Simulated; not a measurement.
BN: the effect of functional

BN:

```
N B
1.0
     1.25941    0.72712    3.39527
    -1.25941    0.72712    3.39527
     0.00000   -1.45424    3.39527
N B
1 1
Cartesian
  0.0000 0.0000 6.7964
  0.0000 0.0000 0.0033
```

The cell is a database's computed one.

The cell isn't the ideal one: volume scaled by 1.02.

Alike in all runs:

| Property | Result |
| --- | --- |
| Program | unnamed code |
| Task | single point |
| Potentials or basis | all-electron LAPW, scalar-relativistic |
| Basis error allowed | 0.001 eV/atom |
| k mesh | 12 × 12 × 12 |
| Occupations | fermi-dirac, width 0.05 eV |
| Spin | no spin polarisation |

| functional | cutoff | gap on the mesh (eV) | pressure (GPa) |
| --- | --- | --- | --- |
| LDA | 520 eV (chosen from the basis error) | 4.08 | -8.6 |
| PBEsol | 518 eV (chosen from the basis error) | ? | ? |
| r2SCAN | 517 eV (chosen from the basis error) | 4.77 | -5.0 |

Task: What does the run with functional PBEsol give?

Result: gap on the mesh 4.16 eV; pressure -3.9 GPa.

A k mesh can miss the band edges.

Runs at the PBE level aren't shown here.

Time and hardware: 3 timed runs behind this (inputs of 2 atoms) took 39 to 62 s of wall time each, on one thread of Arm Neoverse N1 or Arm Neoverse V1. The hosts were shared, so the times are rough. The program was a development build.
